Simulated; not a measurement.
RbAu: band structure with PBEsol

The system is RbAu.

```
Au Rb
1.0
     4.09800    0.00000    0.00000
     0.00000    4.09800    0.00000
     0.00000    0.00000    4.09800
Au Rb
1 1
Direct
  0.00000 0.00000 0.00000
  0.50000 0.50000 0.50000
```

```json
{
 "Program": "unnamed code",
 "Task": "band structure",
 "Functional": "PBEsol",
 "Potentials or basis": "built-in PAW",
 "Cutoff": "420 eV (not typed: the program's choice for these potentials)",
 "k mesh": "7 × 7 × 7",
 "Occupations": "fermi-dirac, width 0.05 eV",
 "Spin": "no spin polarisation",
 "Path": "[[\"G\", \"X\", \"M\", \"G\", \"R\", \"X\"], [\"M\", \"R\"]]",
 "Points for each segment of the path": "14"
}
```

- Pressure: -0.8 GPa
- Band gap along the path: 0.15 eV, indirect (least direct gap 1.58 eV)

Levels at the corners of the path, in eV from the valence-band top:
| point | band 10 | band 11 | band 12 | band 13 | band 14 | band 15 | band 16 | band 17 | band 18 | band 19 |
| --- | --- | --- | --- | --- | --- | --- | --- | --- | --- | --- |
| Γ | -3.05 | -3.05 | -2.54 | -2.54 | -2.54 | 4.63 | 4.63 | 6.29 | 6.29 | 6.29 |
| X | -2.85 | -2.61 | -2.61 | -2.51 | -1.58 | 0.15 | 4.59 | 4.86 | 4.86 | 8.66 |
| M | -2.99 | -2.73 | -2.73 | -2.29 | -1.33 | 2.53 | 2.53 | 4.57 | 7.41 | 7.41 |
| Γ | -3.05 | -3.05 | -2.54 | -2.54 | -2.54 | 4.63 | 4.63 | 6.29 | 6.29 | 6.29 |
| R | -2.71 | -2.71 | -2.28 | -2.28 | 0.00 | 1.58 | 1.58 | 1.58 | 8.09 | 8.09 |
| X | -2.85 | -2.61 | -2.61 | -2.51 | -1.58 | 0.15 | 4.59 | 4.86 | 4.86 | 8.66 |
| M | -2.99 | -2.73 | -2.73 | -2.29 | -1.33 | 2.53 | 2.53 | 4.57 | 7.41 | 7.41 |
| R | -2.71 | -2.71 | -2.28 | -2.28 | 0.00 | 1.58 | 1.58 | 1.58 | 8.09 | 8.09 |

Run time: 2.3 s on 2 threads of Intel(R) Xeon(R) Platinum 8259CL CPU @ 2.50GHz (Skylake/Cascade Lake), on a shared host, peak memory 0.39 GiB.

Caveat: spin-orbit coupling is left out, which moves the levels of the heavy elements; the PAW data sets come from PBE, with cores solved anew for the run's functional, which leaves a small shift of forces and pressure.
